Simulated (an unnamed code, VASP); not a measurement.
**Two plane-wave programs on BeSe**

```
Be Se
1.0
     0.00000    2.41396    2.41396
     2.41396    0.00000    2.41396
     2.41396    2.41396    0.00000
Be Se
1 1
Cartesian
  0.0000 0.0000 0.0000
  2.4140 2.4140 2.4140
```

Alike in both runs: task relaxation of cell and atoms; functional PBE; k mesh 16 × 16 × 16; occupations gaussian, width 0.1 eV; no spin polarisation.

```csv
,VASP,unnamed code
version,VASP 6.6.1,unnamed code
potentials or method,"VASP PAW PBE potentials, release 64 (Be, Se)","scalar-relativistic, plane waves, PAW"
plane-wave cutoff (eV),600,420
valence electrons in the cell,8,18
```

VASP gave:

| Item | Value |
| --- | --- |
| gap on the k mesh at the Fermi level, each at its own relaxed structure (eV) | none |
| relaxed volume (Å³/atom) | 14.90 |
| relaxed cell length with the largest relative difference (Å) | 3.480 |
| energy change over the relaxation (meV/atom) | -14 |

Task: Estimate the unnamed code's values.

Result: gap on the k mesh at the Fermi level, each at its own relaxed structure (eV): none; relaxed volume (Å³/atom): 14.89; relaxed cell length with the largest relative difference (Å): 3.479; energy change over the relaxation (meV/atom): -13.

A gap of «none» marks a metal or a gap that the smearing closes. The two sets of potentials don't hold the same shells in valence.
